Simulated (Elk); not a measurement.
# KBr in Elk: convergence with nxlo

KBr:

```xyz
2
Lattice="4.0435 0.0000 0.0000 0.0000 4.0435 0.0000 0.0000 0.0000 4.0435" Properties=species:S:1:pos:R:3 pbc="T T T"
Br    2.0217    2.0217    2.0217
K     0.0000    0.0000    0.0000
```

Measurements of this composition are mostly on another form, of space group No. 225.

```yaml
Program: Elk 11.2.3 (patched build)
Task: convergence study
Functional: PBE
Potentials_or_basis: APW+lo
rgkmax: 8
k_mesh: 7 × 7 × 7
Occupations: fermi-dirac, width 0.05 eV
Spin: no spin polarisation
```

These are the settings of the first run; the series varies nxlo, with any setting tied to it.

Hardware: 4 threads of Arm Neoverse N1, on a shared host.

| nxlo | energy less the tightest run, at zero smearing (meV/atom) | SCF cycles | CPU time (s) | peak memory (GiB) |
| --- | --- | --- | --- | --- |
| 0 | 0.32 | 17 | 32 | 0.13 |
| 1 | 0.04 | 17 | 33 | 0.13 |
| 2 | 0.01 | 17 | 35 | 0.13 |
| 3 | 0.00 | 17 | 37 | 0.14 |

Against the tightest run, the energy stays within 1 meV/atom from 0 on. The tightest run that finished is the yardstick and may itself not be fully converged.
